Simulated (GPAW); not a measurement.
Crystal: Ge.

```
Ge
1.0
     4.05040    0.00000    0.00000
    -2.02520    3.50775    0.00000
     0.00000    0.00000   10.99336
Ge
4
Direct
  0.66667 0.33333 0.41485
  0.33333 0.66667 0.91485
  0.00000 0.00000 0.47745
  0.00000 0.00000 0.97745
```

This isn't the form of Ge at room conditions, which is diamond.

* Program: GPAW 26.7.0
* Task: relaxation of cell and atoms
* Functional: PBEsol
* Dispersion: D4
* Potentials or basis: PAW data sets generated in the run's folder for this functional
* Cutoff: 600 eV
* Basis: pw
* k mesh: 7 × 7 × 2
* Occupations: fermi-dirac, width 0.05 eV
* Spin: no spin polarisation

At the start: pressure -2.0 GPa; volume 39.05 Å³/atom.

Task: How do energy, volume and symmetry change on relaxing?

Result: Over 32 steps the energy falls by 494.7 meV/atom and the volume is 19.00 Å³/atom (-51.4 %); space group P6_3/mmc (No. 194, to 0.05 Å).

Step by step:
```
step  energy change (eV)  largest force (eV/Å)  pressure (GPa)  volume (Å³)
   1              0.0000                0.1249           -2.01       156.19
   2             -0.0112                0.0983           -1.83       155.37
   3             -0.0522                0.1172           -0.13       148.73
   4             -0.0537                0.0966           -0.26       148.99
   5             -0.0600                0.0266           -0.55       148.90
   6             -0.0718                0.0920           -0.85       147.17
   7             -0.0933                0.2730           -1.06       142.05
   8             -0.1284                0.4488           -1.09       133.43
   9             -0.1728                0.4820           -1.15       125.39
  10             -0.2591                0.4047           -1.19       117.84
  11             -0.3778                0.3464           -1.19       110.96
  12             -0.5270                0.2219           -1.20       104.72
  13             -0.7211                0.0282           -1.31        99.13
  14             -0.9734                0.3303           -1.55        94.13
  15             -1.3089                0.4912           -1.53        89.77
  16             -1.4946                0.2196            1.56        85.68
  17             -1.5419                0.1719           -0.22        85.38
  18             -1.5710                0.2130           -1.73        83.02
  19             -1.5862                0.2315           -1.53        83.49
  20             -1.5928                0.2662           -1.12        82.74
  21             -1.6009                0.3697            0.73        80.30
  22             -1.6035                0.3588            0.43        80.64
  23             -1.6125                0.3363           -0.20        81.23
  24             -1.6409                0.3283           -1.35        81.84
  25             -1.7382                0.3186           -4.49        82.14
  26             -1.8224                0.0497           -5.18        81.17
  27             -1.8889                0.1076           -3.86        79.65
  28             -1.9536                0.0180            1.44        74.52
  29             -1.9636                0.0635            0.30        75.59
  30             -1.9773                0.0555           -0.56        76.51
  31             -1.9770                0.0097           -0.21        76.12
  32             -1.9786                0.0006           -0.03        75.98
```

Final structure:
```
Ge
1.0
     3.76069    0.00000    0.00000
    -1.88034    3.25685    0.00000
     0.00000    0.00000    6.20367
Ge
4
Cartesian
  1.8803 1.0856 1.9924
  0.0000 2.1712 5.0942
  0.0000 0.0000 3.5431
  0.0000 0.0000 6.6450
```

Caveat: the real-space grid changes only in steps as the cell moves; the volume moved by over 15 % at a fixed basis, so the end points are rough; pairwise dispersion overbinds metals, which lowers pressure and volume.

The PBEsol+D4 cell relaxation behind this (4 atoms in its input) took 9.4 min of wall time on one thread of Arm Neoverse V2. The host was shared with other jobs.
